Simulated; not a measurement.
# ThCo5 (P6/mmm): reference runs

How does ThCo5 come out in PBE? The cell is run as given and disturbed.

All numbers are computed with an electronic-structure code; they aren't measurements. Logs are shortened: lines on timing, memory, paths and dates and some standing lists are left out, and cuts for length are marked.

### 1 The crystal as given

It takes space group P6/mmm (No. 191, hexagonal). The conventional cell has a = 4.999 Å, b = 4.999 Å, c = 4.002 Å, α = 90.00°, β = 90.00°, γ = 120.00°. Around Th (site symmetry 6/mmm) lie 18 Co at 2.89 to 3.20 Å. Around Co (site symmetry -6m2) lie 6 Co at 2.47 Å. Around Co (site symmetry mmm) lie 8 Co at 2.47 to 2.50 Å.

### 2 Single point, PBE, collinear spin, ferromagnetic start

input.yaml

```yaml
crystal:
  lattice:
    - [4.999, 0.0, 0.0]
    - [-2.4995, 4.3292609935, 0.0]
    - [0.0, 0.0, 4.0015]
  atoms:
    - { symbol: Th, position: [0.0, 0.0, 0.0] }
    - { symbol: Co, position: [0.6666666667, 0.3333333333, 0.0], spin: 2.0 }
    - { symbol: Co, position: [0.3333333333, 0.6666666667, 0.0], spin: 2.0 }
    - { symbol: Co, position: [0.0, 0.5, 0.5], spin: 2.0 }
    - { symbol: Co, position: [0.5, 0.5, 0.5], spin: 2.0 }
    - { symbol: Co, position: [0.5, 0.0, 0.5], spin: 2.0 }
hamiltonian:
  xc: pbe
  pseudopotentials: { kind: paw }
magnetization:
  spin_polarized: true
kpoints:
  mp_grid: { grid: [6, 6, 7] }
scf:
  occupations: { method: fermi_dirac, width: 0.05 }
output:
  forces: true
  stress: true
  eigenvalues: true
```

Potentials or basis: built-in PAW.

On the command line:

```bash
$ dft run input.yaml --threads 2 --pin off --max-ram 5120MiB --backend cpu --events-out ev --progress --plain --runs-dir out
```

The program printed:

```text
Warning: RAYON_NUM_THREADS=2 ignored (pool sized by the plan → 2); use --threads N
Engine: dft, aarch64-unknown-linux-gnu
Pseudopotentials: kind: paw
Pseudopotential: Th, paw, valence charge 12, recommended cutoff 420 eV (normal), Th.paw
Pseudopotential: Co, paw, valence charge 17, recommended cutoff 420 eV (normal), Co.paw
Functional definition: PBE
  parameter kappa = 0.804
  parameter beta = 0.06672455060314922
  exchange = pbe_x(kappa = kappa, mu = beta*pi^2/3)
  correlation = pbe_c(beta = beta)
Crystal: 6 atoms, lattice volume = 86.600 Å³
Basis set: ecut = 420 eV, 1687 PW (Γ), exchange–correlation on 72×72×54 points (8 copies of the dense FFT grid, shifted against one another)
Bands: 65, of which v1, the nominal top of the filled ones, is band 49 counted from 1 (48 counted from 0)
Symmetry: 24 space group operations
Space group: P6/mmm (ITA 191), of the structure as read, at distance tolerance 4.4e-5 Å
Magnetic group: BNS 191.233 (UNI 1463), of the structure as read, at distance tolerance 4.4e-5 Å
k-points: 28 of 252
Non-local potential: Th, projectors of the file, l = 0: 3, l = 1: 2, l = 2: 2, l = 3: 3
Non-local potential: Co, projectors of the file, l = 0: 3, l = 1: 2, l = 2: 3, l = 3: 1
PAW form: soft (Blöchl's): semilocal exchange-correlation on the pseudo side does not see the compensation charge
PAW one-centre angular grid: Th, 590 points (default); XC on 64 Gauss nodes
PAW one-centre angular grid: Co, 590 points (default); XC on 64 Gauss nodes
Initial density: superposition of atomic densities (chi_scale 0.1, normalization cell, long waves kept (reshape's long-wave potential 0.00 eV rms))
Starting moments: Σ|m| = 10 μB on 5 of 6 sites
Initial wavefunctions: pseudopotential atomic-orbital guess
Functional: x = pbe(κ = 0.804, μ = 0.2195149727645171), c = pbe(β = 0.06672455060314922)
SCF iter   1: F=—  HF=-38866.479350 eV  |F-HF|=—  |Δ(HF+E_count)|=         —  Δρ=1.00e-1 (↑1.00e-1 ↓6.22e-2)  dr2=1.38e1  dr2_m=5.50e-1  M=7.502 μB ∫|m|=8.433 μB  β_m=0.30  ethr=3.10e-3  ⟨swp⟩=4.8  Hψ=10510  notcnv=0  defer=8
Mixer restart at iter 1: flushing history
preconditioner: auto → Kerker (q_TF=auto, 2.780 Å⁻¹)  [metal: Δε(μ)=0.012 eV  Ē_g=6.749 eV  σ=0.050 eV  W_gap=0.06  n_scr=26 (ndim 8)  ℏωp=29.6 eV  f_vac=0.000  D(μ)=7.17/eV (n_scr^D=82)]
spin=Collinear: Kerker preconditioning applied to the charge; magnetization (m = ρ↑ − ρ↓) channel mixes plain (no charge-response kernel on spin).
SCF iter   2: F=—  HF=-38861.500128 eV  |F-HF|=—  |Δ(HF+E_count)|=    4.98e0  Δρ=2.41e-2 (↑2.41e-2 ↓1.79e-2)  dr2=4.99e-1  dr2_m=2.32e-1  M=7.372 μB ∫|m|=8.477 μB  β_m=0.33  ethr=3.10e-3  ⟨swp⟩=2.5  Hψ=6874  notcnv=0  defer=286
SCF iter   3: F=—  HF=-38862.655376 eV  |F-HF|=—  |Δ(HF+E_count)|=    1.16e0  Δρ=2.25e-2 (↑1.24e-2 ↓2.25e-2)  dr2=3.76e-1  dr2_m=1.86e-1  M=7.086 μB ∫|m|=8.296 μB  β_m=0.66  ethr=5.15e-4  ⟨swp⟩=2.5  Hψ=5349  notcnv=0  defer=288
SCF iter   4: F=—  HF=-38864.652071 eV  |F-HF|=—  |Δ(HF+E_count)|=    2.00e0  Δρ=3.06e-2 (↑1.47e-2 ↓3.06e-2)  dr2=1.50e0  dr2_m=7.94e-2  M=6.568 μB ∫|m|=7.963 μB  β_m=0.41  ethr=3.88e-4  ⟨swp⟩=2.1  Hψ=5608  notcnv=0  defer=284  recentre
SCF iter   5: F=—  HF=-38864.718871 eV  |F-HF|=—  |Δ(HF+E_count)|=   6.68e-2  Δρ=1.08e-2 (↑1.08e-2 ↓1.08e-2)  dr2=2.20e-1  dr2_m=2.99e-2  M=6.806 μB ∫|m|=8.143 μB  β_m=0.59  ethr=3.88e-4  ⟨swp⟩=2.6  Hψ=6853  notcnv=0  defer=282
SCF iter   6: F=—  HF=-38865.259338 eV  |F-HF|=—  |Δ(HF+E_count)|=   5.40e-1  Δρ=3.34e-3 (↑3.28e-3 ↓3.34e-3)  dr2=5.83e-2  dr2_m=1.70e-3  M=6.352 μB ∫|m|=7.892 μB  β_m=0.62  ethr=2.27e-4  ⟨swp⟩=2.4  Hψ=6236  notcnv=0  defer=252
SCF iter   7: F=—  HF=-38865.267563 eV  |F-HF|=—  |Δ(HF+E_count)|=   8.22e-3  Δρ=5.44e-3 (↑2.97e-3 ↓5.44e-3)  dr2=5.67e-2  dr2_m=2.24e-3  M=6.306 μB ∫|m|=7.903 μB  β_m=0.52  ethr=6.01e-5  ⟨swp⟩=2.0  Hψ=5572  notcnv=0  defer=252
SCF iter   8: F=—  HF=-38865.271180 eV  |F-HF|=—  |Δ(HF+E_count)|=   3.62e-3  Δρ=6.57e-4 (↑6.57e-4 ↓5.48e-4)  dr2=6.48e-4  dr2_m=3.12e-5  M=6.264 μB ∫|m|=7.909 μB  β_m=0.76  ethr=5.84e-5  ⟨swp⟩=2.0  Hψ=5665  notcnv=0  defer=252
SCF iter   9: F=—  HF=-38865.271935 eV  |F-HF|=—  |Δ(HF+E_count)|=   7.55e-4  Δρ=5.49e-4 (↑2.38e-4 ↓5.49e-4)  dr2=4.85e-4  dr2_m=4.97e-5  M=6.268 μB ∫|m|=7.916 μB  β_m=0.88  ethr=6.68e-7  ⟨swp⟩=2.0  Hψ=6368  notcnv=0  defer=251
SCF iter  10: F=—  HF=-38865.272196 eV  |F-HF|=—  |Δ(HF+E_count)|=   2.61e-4  Δρ=2.37e-4 (↑2.37e-4 ↓2.21e-4)  dr2=1.51e-4  dr2_m=1.25e-6  M=6.269 μB ∫|m|=7.921 μB  β_m=0.94  ethr=5.00e-7  ⟨swp⟩=2.0  Hψ=5430  notcnv=0  defer=251
SCF iter  11: F=—  HF=-38865.272174 eV  |F-HF|=—  |Δ(HF+E_count)|=   2.14e-5  Δρ=1.45e-4 (↑6.07e-5 ↓1.45e-4)  dr2=3.03e-5  dr2_m=3.22e-6  M=6.269 μB ∫|m|=7.922 μB  β_m=0.97  ethr=1.56e-7  ⟨swp⟩=2.1  Hψ=4748  notcnv=0  defer=251
SCF iter  12: F=—  HF=-38865.272177 eV  |F-HF|=—  |Δ(HF+E_count)|=   2.18e-6  Δρ=1.56e-4 (↑7.76e-5 ↓1.56e-4)  dr2=4.00e-5  dr2_m=1.47e-6  M=6.269 μB ∫|m|=7.923 μB  β_m=0.97  ethr=3.12e-8  ⟨swp⟩=1.2  Hψ=3750  notcnv=0  defer=251
SCF iter  13: F=—  HF=-38865.272174 eV  |F-HF|=—  |Δ(HF+E_count)|=   2.54e-6  Δρ=8.91e-5 (↑3.84e-5 ↓8.91e-5)  dr2=1.24e-5  dr2_m=5.89e-7  M=6.269 μB ∫|m|=7.923 μB  β_m=0.98  ethr=3.12e-8  ⟨swp⟩=2.1  Hψ=4409  notcnv=0  defer=251
SCF iter  14: F=—  HF=-38865.272173 eV  |F-HF|=—  |Δ(HF+E_count)|=   8.45e-7  Δρ=6.67e-6 (↑4.94e-6 ↓6.67e-6)  dr2=3.96e-8  dr2_m=1.37e-8  M=6.269 μB ∫|m|=7.923 μB  β_m=0.86  ethr=1.28e-8  ⟨swp⟩=2.0  Hψ=4856  notcnv=0  defer=251
SCF iter  15: F=—  HF=-38865.272173 eV  |F-HF|=—  |Δ(HF+E_count)|=   1.76e-8  Δρ=7.86e-6 (↑3.84e-6 ↓7.86e-6)  dr2=7.97e-8  dr2_m=5.12e-9  M=6.270 μB ∫|m|=7.923 μB  β_m=0.93  ethr=4.08e-11  ⟨swp⟩=2.1  Hψ=6409  notcnv=0  defer=251
SCF iter  16: F=-38865.272173 eV  HF=-38865.272173 eV  |F-HF|=2.55e-8  |Δ(HF+E_count)|=   7.24e-9  Δρ=4.57e-6 (↑2.16e-6 ↓4.57e-6)  dr2=2.97e-8  dr2_m=2.12e-9  M=6.270 μB ∫|m|=7.923 μB  ethr=4.08e-11  ⟨swp⟩=8.1  Hψ=12562  notcnv=0
SCF 1 converged in 16 iterations: F = -38865.272173 eV  dr2 = 2.97e-8
SCF converged after 16 iterations
Magnetization: 6.2695 μB (51.6348 up, 45.3652 down)
Absolute magnetization: 7.9240 μB (∫|ρ↑−ρ↓|, with the PAW one-centre terms)
Spin contamination: 0.2984 ħ² per cell (⟨S²⟩ above its minimum at these occupations)
Per-site moments (μB) at R_I (Å): [(-0.21029000310061752, 1.190546773215031), (1.351202243296812, 1.0175883103033718), (1.351202243296811, 1.017588310303372), (1.4581168339482813, 1.0175883103033718), (1.4581168339482826, 1.017588310303372), (1.4581168339482815, 1.017588310303372)]
Free energy (F): -38865.272173 eV
Harris-Foulkes:  -38865.272173 eV  (|F-HF|=2.55e-8)
Internal energy: -38865.196775 eV  (E = F + TS)
E sigma→0 (E₀):  -38865.234474 eV
Entropy (-TS):   -0.075398 eV (-12.566 meV/atom)
Fermi energy:    17.368426 eV
--- Per-component energies (eV) ---
  E_band       = -1297.839436
  E_kinetic    = 2498.715456
  E_local      = -17684.788388  (includes V_loc(G=0)·N_el)
  E_nonlocal   = 2430.715159
  E_hartree    = 7578.628790
  E_xc         = -1183.809053
  E_vxc        = -1203.281305  (∫ρ·V_xc dr)
  E_paw        = -19627.730951  (= ΣΔE_a)
  E_vpaw       = -2496.440083  (= ΣTr[D̂ρ^β])
  E_aug_tail   = 0.000362  (compensation charges beyond the density's cutoff)
  E_ewald      = -12876.928151
  E_smearing   = -0.075398  (= −TS)
  E_closure    = 0.000000  (closes the sum)
  Σ components = -38865.272173   (vs F -38865.272173, Δ=0.00e0)
--- Forces (eV/Å), atoms counted from 1 ---
  atom   1  Th     0.00000000     0.00000000     0.00000000
  atom   2  Co     0.00000000     0.00000000    -0.00000000
  atom   3  Co     0.00000000    -0.00000000     0.00000000
  atom   4  Co     0.00000000    -0.00000000     0.00000000
  atom   5  Co    -0.00000000    -0.00000000     0.00000000
  atom   6  Co    -0.00000000     0.00000000     0.00000000
  max |Σ_I F_I| component: 1.85e-17 eV/Å
--- Stress (GPa, compression-positive) ---
       -3.123256      -0.000000       0.000000
        0.000000      -3.123256      -0.000000
        0.000000      -0.000000      -1.580066
  P = ⅓ Tr σ = -2.6089 GPa (-26.089 kbar)
--- Band table (eV; the first three rows and the last of 56) ---
  k-point 0 ↑: bands = ["-78.4353", "-78.4056", "-78.4056", "-78.2898", "-78.2890", "-41.9163", "-41.8508", "-41.7588", "-41.7588", "-41.7422", "-41.6430", "-41.6430", "-41.5874", "-41.5874", "-41.5610", "-41.5309", "-41.4902", "-41.4902", "-41.4603", "-41.4603", "-21.3373", "0.5119", "0.5119", "0.8623", "9.6171", "12.6187", "13.4689", "13.4689", "13.5269", "13.6048", "13.6048", "13.8866", "14.0621", "14.0621", "14.4022", "14.7761", "14.7761", "15.5385", "15.5475", "15.5475", "15.6120", "15.6120", "15.8500", "15.8500", "15.8828", "16.1722", "16.1722", "16.9723", "17.0014", "17.0014", "17.3628", "18.3302", "18.3302", "18.4501", "19.0663", "19.1273", "19.1273", "20.4233", "20.4951", "20.4951", "21.5372", "21.7814", "21.8944", "21.8944", "22.1178"]
  k-point 1 ↑: bands = ["-78.4346", "-78.4056", "-78.4056", "-78.2898", "-78.2898", "-41.9298", "-41.8378", "-41.7574", "-41.7574", "-41.7286", "-41.6510", "-41.6510", "-41.5874", "-41.5874", "-41.5744", "-41.5309", "-41.4822", "-41.4822", "-41.4617", "-41.4617", "-21.3336", "0.5201", "0.5201", "0.7459", "9.8737", "12.6608", "13.4265", "13.4265", "13.4653", "13.6996", "13.6996", "13.7308", "14.1203", "14.1203", "14.8798", "14.8798", "14.9599", "15.3690", "15.3690", "15.4523", "15.8381", "15.8381", "15.8495", "15.8495", "15.8644", "16.1827", "16.1827", "16.7683", "16.7683", "16.9724", "17.4156", "17.6121", "18.1969", "18.1969", "18.8418", "18.8418", "19.3507", "20.4563", "20.4734", "20.4734", "21.1194", "21.1194", "21.3651", "21.8104", "23.5301"]
  k-point 2 ↑: bands = ["-78.4328", "-78.4056", "-78.4056", "-78.2916", "-78.2898", "-41.9549", "-41.8021", "-41.7543", "-41.7543", "-41.7032", "-41.6667", "-41.6667", "-41.6110", "-41.5874", "-41.5874", "-41.5309", "-41.4665", "-41.4665", "-41.4649", "-41.4649", "-21.3252", "0.4989", "0.5387", "0.5387", "10.5723", "12.7037", "13.0450", "13.3353", "13.3353", "13.9817", "13.9817", "14.1599", "14.3000", "14.3000", "15.0368", "15.0368", "15.2058", "15.2058", "15.2315", "15.6999", "15.8239", "15.8709", "15.8709", "16.0698", "16.0698", "16.1781", "16.2260", "16.2260", "16.2858", "16.2858", "16.9725", "17.6195", "17.8052", "17.8052", "18.2856", "18.2856", "19.7941", "20.4239", "20.4239", "20.5297", "20.8315", "20.8326", "20.8326", "22.2529", "25.3257"]
  k-point 27 ↓: bands = ["-76.6764", "-76.6764", "-76.6644", "-76.6644", "-76.6527", "-40.1246", "-40.1246", "-40.0613", "-40.0339", "-40.0339", "-39.9587", "-39.9587", "-39.9540", "-39.9490", "-39.9231", "-39.9089", "-39.9089", "-39.8961", "-39.8961", "-39.8892", "-21.4352", "0.1687", "0.3067", "0.3067", "12.7739", "12.7739", "13.7207", "13.7207", "14.5117", "14.6532", "15.2004", "15.2004", "15.3858", "15.4439", "15.4439", "15.7313", "15.9982", "15.9982", "16.4657", "16.4657", "16.6800", "16.7311", "16.7311", "16.9401", "17.0355", "17.5339", "17.5471", "17.5471", "17.8810", "18.0347", "18.0347", "18.3198", "18.9385", "18.9385", "19.6296", "20.1110", "20.1110", "20.3643", "20.6113", "20.6606", "20.6606", "21.0662", "21.9476", "21.9476", "22.6140"]
```

Run time: 24 s. Hardware: 2 threads of Arm Neoverse V1, shared host; peak memory 0.57 GiB.

What came out:

```yaml
Free_energy: -38865.2722 eV
Pressure: -2.6 GPa
Band_gap_on_the_k_mesh: none (metal or under the smearing width)
Net_moment: 6.27 μB per cell
Absolute_moment: 7.92 μB per cell
Site_moments: Th -0.21; Co +1.35, +1.46 μB
```

Levels at points of the mesh, in eV from the Fermi level:
Spin up:
```tsv
k point	band 50	band 51	band 52	band 53	band 54	band 55
(0.00, 0.00, 0.00)	-0.37	-0.01	0.96	0.96	1.08	1.70
(0.00, -0.50, 0.00)	-1.13	-0.37	-0.20	1.67	1.75	2.45
```
Spin down:
```csv
k point,band 42,band 43,band 44,band 45,band 46,band 47,band 48,band 49
"(0.00, 0.00, 0.00)",-0.37,-0.14,-0.14,0.12,0.16,0.16,0.59,1.00
"(0.00, -0.50, 0.00)",-0.32,-0.18,-0.13,-0.08,-0.08,-0.06,0.08,0.20
```

Caveat: spin-orbit coupling is left out, which moves the levels of the heavy elements.

### 3 Single point, PBE, collinear spin, ferromagnetic start (atoms moved at random, drawn with an rms of 0.05 Å)

input.yaml

```yaml
crystal:
  lattice:
    - [4.999, 0.0, 0.0]
    - [-2.4995, 4.3292609935, 0.0]
    - [0.0, 0.0, 4.0015]
  atoms:
    - { symbol: Th, position: [0.017454, 0.009084, 0.013952] }
    - { symbol: Co, position: [0.67148, 0.331822, -0.004299], spin: 2.0 }
    - { symbol: Co, position: [0.349809, 0.683509, 0.003863], spin: 2.0 }
    - { symbol: Co, position: [0.002396, 0.495314, 0.501189], spin: 2.0 }
    - { symbol: Co, position: [0.504863, 0.510772, 0.478749], spin: 2.0 }
    - { symbol: Co, position: [0.509708, -0.000772, 0.505374], spin: 2.0 }
hamiltonian:
  xc: pbe
  pseudopotentials: { kind: paw }
magnetization:
  spin_polarized: true
kpoints:
  mp_grid: { grid: [6, 6, 7] }
scf:
  occupations: { method: fermi_dirac, width: 0.05 }
output:
  forces: true
  stress: true
  eigenvalues: true
```

Potentials or basis: built-in PAW.

On the command line:

```bash
$ dft run input.yaml --threads 2 --pin off --max-ram 5120MiB --backend cpu --events-out ev --progress --plain --runs-dir out
```

Run time: 3.2 min. Hardware: 2 threads of Arm Neoverse V1, shared host; peak memory 1.2 GiB.

Results (log left out):

```
Free energy            : -38865.2148 eV
Pressure               : -2.2 GPa
Largest force          : 0.787 eV/Å
Band gap on the k mesh : none (metal or under the smearing width)
Net moment             : 6.26 μB per cell
Absolute moment        : 7.90 μB per cell
Site moments           : Th -0.20; Co +1.35, +1.34, +1.45 μB
```

Forces in eV/Å, atoms in the order of the input:
```
Th  -0.138 -0.138 -0.248
Co   0.003  0.016 -0.070
Co  -0.071 -0.010 -0.298
Co  -0.037  0.130  0.029
Co   0.314 -0.226  0.686
Co  -0.071  0.228 -0.099
```

Stress tensor (GPa, compression positive):
```
-2.57 -0.08 -0.02
-0.08 -2.73  0.02
-0.02  0.02 -1.17
```

Levels at points of the mesh, in eV from the Fermi level:
Spin up:
```
             k point  band 50  band 51  band 52  band 53  band 54  band 55
  (0.00, 0.00, 0.00)    -0.34    -0.01     0.85     0.97     1.14     1.70
 (0.00, -0.50, 0.00)    -1.14    -0.40    -0.20     1.68     1.81     2.46
 (-0.50, 0.00, 0.00)    -1.12    -0.35    -0.18     1.62     1.77     2.44
(-0.50, -0.50, 0.00)    -1.12    -0.37    -0.21     1.66     1.73     2.43
```
Spin down:
```csv
k point,band 43,band 44,band 45,band 46,band 47,band 48
"(0.00, 0.00, 0.00)",-0.15,-0.13,0.11,0.12,0.17,0.60
"(0.00, -0.50, 0.00)",-0.21,-0.17,-0.10,-0.07,0.01,0.04
"(-0.50, 0.00, 0.00)",-0.19,-0.17,-0.14,-0.03,0.00,0.13
"(-0.50, -0.50, 0.00)",-0.22,-0.17,-0.10,-0.04,0.00,0.13
```

Caveat: spin-orbit coupling is left out, which moves the levels of the heavy elements.
